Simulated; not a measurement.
**Light or heavy electrons for an n-channel?**

Plane-wave DFT, PBE, scalar-relativistic PAW potentials, cutoff 420 eV, no spin-orbit coupling; no spin polarisation. Relaxed crystals whose conduction band edge is a single valley at Γ; masses by central differences along the Cartesian axes of the standard setting.

```tsv
crystal	gap (eV)	gap kind	m_x	m_y	m_z (mₑ)
AlN (P6_3mc)	4.03	direct	0.296	0.296	0.282
InGaO₃ (P6_3/mmc)	1.34	indirect	0.19	0.19	0.16
Ga₂Se₃ (Cc)	1.04	direct	0.16	0.162	0.124
ZnSe (F-43m)	1.15	direct	0.0906	0.0906	0.0906
InP (F-43m)	0.44	direct	0.039	0.039	0.039
```

**Question.** Take a film 5 nm thick, normal along z, current along x, at 300 K. Work out the injection velocity, the density-of-states capacitance and the confinement shift.

**Answer.** For a non-degenerate gas v_T = √(2k_BT/πm_x) = 5.38×10⁶ cm/s ÷ √(m_x/mₑ); one valley with both spins has C_Q = e²√(m_x m_y)/πħ² = 66.9 μF/cm² × √(m_x m_y)/mₑ; hard walls lift the first subband by ħ²π²/(2m_z t²) = 376 meV nm² ÷ (t² m_z/mₑ).
| crystal | v_T (10⁷ cm/s) | C_Q (μF/cm²) | shift (meV) |
| --- | --- | --- | --- |
| AlN (P6_3mc) | 0.99 | 19.8 | 53 |
| InGaO₃ (P6_3/mmc) | 1.23 | 12.7 | 94 |
| Ga₂Se₃ (Cc) | 1.34 | 10.8 | 121 |
| ZnSe (F-43m) | 1.79 | 6.1 | 166 |
| InP (F-43m) | 2.72 | 2.6 | 386 |

**Question.** With a gate oxide of 1 nm equivalent thickness (3.45 μF/cm²), which gives the most current per gate overdrive in the ballistic limit?

**Answer.** The gate capacitance is the series value C_G = 1/(1/C_ox + 1/C_Q), and the current goes as C_G v_T: InP (F-43m) 1.00, ZnSe (F-43m) 0.97, Ga₂Se₃ (Cc) 0.87, InGaO₃ (P6_3/mmc) 0.83, AlN (P6_3mc) 0.72 (relative). For an isotropic mass C_G v_T peaks where C_Q = C_ox, at about 0.05 mₑ. This measure doesn't part those within 10 % of the top value: InP (F-43m), ZnSe (F-43m). C_Q is the degenerate value and v_T the non-degenerate one; at high drain bias only forward-going states fill, which halves C_Q, while degeneracy raises the velocity, so values within about 10 % of each other aren't ranked. Scattering and the charge centroid are left out, and so are side valleys, which confinement lifts less and can make the lowest. Members with gaps over 3 eV here are hard to dope and contact. Where the shift is over a third of the gap (InP (F-43m)) the band isn't parabolic that far up, so the true shift is smaller and the mass larger. Semilocal functionals give gaps too small and so, as a rule, masses too light.

Cost: about 20 core-minutes for the runs cited, on Arm Neoverse V2, Intel Xeon Platinum 8488C (Sapphire Rapids), Arm Neoverse V1 (shared hosts).